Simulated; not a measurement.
## Charge transition levels of the As on the Te site in CdTe, term by term

Method: DFT LDA, scalar-relativistic, plane waves, PAW. Settings: 420 eV cutoff, 2×2×2 k-mesh, shifted by half a step, Gaussian smearing of 0.01 eV, collinear spin in charge 0 alone.

Host crystal, relaxed:

```xyz
2
Lattice="0.0000 3.2046 3.2046 3.2046 0.0000 3.2046 3.2046 3.2046 0.0000" Properties=species:S:1:pos:R:3 pbc="T T T"
Cd    0.0000    0.0000    0.0000
Te    4.8069    4.8069    4.8069
```

The As on the Te site was set at (0.750, 0.750, 0.750) of the host cell, in a supercell of 32 sites (1053 Å³), relaxed at fixed cell in each charge q, from a start with the atoms near it displaced at random. The host's Kohn–Sham gap is 0.61 eV and its static dielectric constant 11.9 (mean). For each charge: the supercell's free energy over the neutral one with q electrons exchanged at the valence band top, F(q) − F(0) + qE_v; the image-charge term; and the term that aligns the potential far from the defect with the host's.

Spin-orbit coupling is left out, which matters for the bands and energies of heavy elements.

```json
{"q": "0", "F(q) − F(0) + qE_v (eV)": "0.000", "image charge (eV)": "0.000", "alignment (eV)": "0.000"}
{"q": "-1", "F(q) − F(0) + qE_v (eV)": "-0.388", "image charge (eV)": "0.172", "alignment (eV)": "0.096"}
```

Task: Add the terms and find the levels between neighbouring charges, ε(q/q′) = [A(q′) − A(q)]/(q − q′), with and without the two corrections.

Result: A(q): 0.000 eV for 0, -0.120 eV for -1.
| level | corrected (eV over E_v) | uncorrected (eV) |
| --- | --- | --- |
| (0/-1) | -0.12 | -0.39 |

As a check, a point charge in a simple cubic cell of this volume has q²αe²/(2εL) = 0.169 q² eV (e² = 14.40 eV Å, α = 2.837, L = 10.17 Å); the shape of the real cell can change it somewhat. The term grows as q², so it pushes donor levels down and acceptor levels up. The program doubts the alignment for q = -1, so levels beside it are uncertain by about that term.

Task: Which of these charges is lowest with the Fermi level at the valence band top, at mid-gap and at the conduction band bottom?

Result: The line A(q) + qE_F that lies lowest gives the charge: -1 at E_F = 0.00 eV, -1 at E_F = 0.31 eV, -1 at E_F = 0.61 eV. (0/-1) falls outside this Kohn–Sham gap, so the change of charge isn't reached within it; the real gap is usually wider and may hold a localised level, while a level that comes from a carrier in the host's bands only marks the band edge and moves with it. In charge 0 the cell has partly filled levels, from a carrier spread over the host's bands, a defect level that the small cell broadens into a band, or a degenerate defect level, so the levels beside it are doubtful. In charge 0 the extra carrier may sit in the host's bands, sampled away from their edge; a term of -0.12 eV would put the level beside it at that edge (it also undoes corrections that don't apply to a spread carrier) and isn't included above. Charges beyond those computed could lie lower near the band edges.

Cost: 3 runs of about 63 core-minutes in all, on Intel Xeon Processor @ 2.70GHz (shared hosts).